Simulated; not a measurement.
# SnSe: from supercell energies to defect levels (Te on the Se site)

Computed with DFT PBE, scalar-relativistic, plane waves, PAW. Settings: 420 eV cutoff, 2×2×2 k-mesh, Gaussian smearing of 0.01 eV, collinear spin in charge +1, -1 alone.

Host crystal, relaxed:

```
CELL_PARAMETERS angstrom
11.78476 0.00000 0.00000
0.00000 4.20539 0.00000
0.00000 0.00000 4.56728
ATOMIC_POSITIONS crystal
Sn 0.62118 0.75000 0.38360
Sn 0.87882 0.25000 0.88360
Sn 0.37882 0.25000 0.61640
Sn 0.12118 0.75000 0.11640
Se 0.14515 0.25000 0.52391
Se 0.64515 0.25000 0.97609
Se 0.35485 0.75000 0.02391
Se 0.85485 0.75000 0.47609
```

The Te on the Se site was set at (0.145, 0.250, 0.524) of the host cell, in a supercell of 32 sites (905 Å³), relaxed at fixed cell in each charge q. The host's Kohn–Sham gap is 0.62 eV and its static dielectric constant 36.3 (mean). For each charge: the supercell's free energy over the neutral one with q electrons exchanged at the valence band top, F(q) − F(0) + qE_v; the image-charge term; and the term that aligns the potential far from the defect with the host's.

Spin-orbit coupling is left out, which matters for the bands and energies of heavy elements.

```json
{"q": "+1", "F(q) − F(0) + qE_v (eV)": "0.052", "image charge (eV)": "0.055", "alignment (eV)": "0.079"}
{"q": "0", "F(q) − F(0) + qE_v (eV)": "0.000", "image charge (eV)": "0.000", "alignment (eV)": "0.000"}
{"q": "-1", "F(q) − F(0) + qE_v (eV)": "0.934", "image charge (eV)": "0.055", "alignment (eV)": "-0.152"}
```

Add the terms and find the levels between neighbouring charges, ε(q/q′) = [A(q′) − A(q)]/(q − q′), with and without the two corrections.

A(q): 0.186 eV for +1, 0.000 eV for 0, 0.837 eV for -1.
```json
{"level": "(+1/0)", "corrected (eV over E_v)": "-0.19", "uncorrected (eV)": "-0.05"}
{"level": "(0/-1)", "corrected (eV over E_v)": "0.84", "uncorrected (eV)": "0.93"}
```

As a check, a point charge in a simple cubic cell of this volume has q²αe²/(2εL) = 0.058 q² eV (e² = 14.40 eV Å, α = 2.837, L = 9.67 Å); the shape of the real cell and the anisotropy of ε can change it somewhat. The term grows as q², so it pushes donor levels down and acceptor levels up.

Which of these charges is lowest with the Fermi level at the valence band top, at mid-gap and at the conduction band bottom?

The line A(q) + qE_F that lies lowest gives the charge: 0 at E_F = 0.00 eV, 0 at E_F = 0.31 eV, 0 at E_F = 0.62 eV. (+1/0) and (0/-1) fall outside this Kohn–Sham gap, so the change of charge isn't reached within it; the real gap is usually wider and may hold a localised level, while a level that comes from a carrier in the host's bands only marks the band edge and moves with it. In charge +1, -1 the cell has partly filled levels, from a carrier spread over the host's bands, a defect level that the small cell broadens into a band, or a degenerate defect level that the symmetric start can't split, so the levels beside it are doubtful. In charge +1 the extra carrier may sit in the host's bands, sampled away from their edge; a term of -0.19 eV would put the level beside it at that edge (it also undoes corrections that don't apply to a spread carrier) and isn't included above. In charge -1 the extra carrier may sit in the host's bands, sampled away from their edge; a term of -0.22 eV would put the level beside it at that edge (it also undoes corrections that don't apply to a spread carrier) and isn't included above. Charges beyond those computed could lie lower near the band edges.

The neutral defect forms at 0.47 eV with atoms taken from and returned to the elements. What are the formation energies at those three Fermi levels, and what share of sites would hold the defect at 1200 K with E_F at mid-gap, if the host still stood at that temperature?

E_f = E_f(0) + A(q) + qE_F = 0.47, 0.47, 0.47 eV. In the dilute limit the share is exp(−E_f/k_BT) = exp(−0.470/0.1034) = 0.011, leaving out degeneracy and vibrational entropy. Both elements stand at their elemental potentials, a limit that the host or competing compounds often put out of reach. The small cell and the narrow Kohn–Sham gap leave errors of tenths of an eV or more, which change the share by orders of magnitude.

Timing: 7 of the runs behind this (inputs of 2 to 32 atoms) took 6.6 s to 4.8 min of wall time each (median 30 s), on 1 to 4 threads of Arm Neoverse V2 or Intel Xeon 6975P-C (Granite Rapids), where recorded. Of these: PBE single point, 30 s on 4 threads; PBE relaxation (3 runs), 94 s to 4.8 min each on 4 threads. Launch command of the longest: `dft run input.yaml --threads 4 --pin off --max-ram 10240MiB --backend cpu --events-out ev --progress --plain --runs-dir out`. This isn't a like-for-like benchmark. Some machines were shared with other jobs. The program was a development build.
